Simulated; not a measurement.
## Zn: the effect of target pressure

Crystal: Zn.

```
Zn
1.0
    -1.56904    1.56904    1.56904
     1.56904   -1.56904    1.56904
     1.56904    1.56904   -1.56904
Zn
1
Direct
  0.00000 0.00000 0.00000
```

This isn't the form of Zn at room conditions, which is hcp.

Alike in all runs:

```yaml
Program: an electronic-structure code
Task: relaxation of cell and atoms
Functional: PBEsol
Potentials_or_basis: built-in PAW
Cutoff: "420 eV (not typed: the program's choice for these potentials)"
k_mesh: 12 × 12 × 12
Occupations: fermi-dirac, width 0.05 eV
Spin: no spin polarisation
```

Each run relaxes the cell or the atoms first.

```csv
target pressure,relaxed volume (Å³/atom)
0 GPa,14.27
2 GPa,13.95
5 GPa,?
10 GPa,13.00
20 GPa,12.17
30 GPa,11.58
```

Q: What does the run with target pressure 5 GPa give?

A: Relaxed volume 13.55 Å³/atom.

Worked out: In Murnaghan's law V^(-B') rises as a straight line in P. The other rows fit best with B' = 4.6, V0 = 14.27 Å³/atom and B0 = 86 GPa, which gives 13.55 Å³/atom at 5 GPa, against the run's 13.55.

Caveats: the plane-wave basis is chosen anew once the cell has moved, so the energies of steps on either side of that aren't comparable; the PAW data sets come from PBE, with cores solved anew for the run's functional, which leaves a small shift of forces and pressure; the volume moved by over 15 % (some runs).

Cost: 6 timed runs behind this (PBEsol cell relaxation) needed 3.2 to 4 s of wall time each (median 3.6 s), on 2 threads of Arm Neoverse V1. Launch command: `dft run input.yaml --threads 2 --pin off --max-ram 5632MiB --backend cpu --events-out ev --progress --plain --runs-dir out`. The hosts were shared, so the times are rough. The program was a development build.
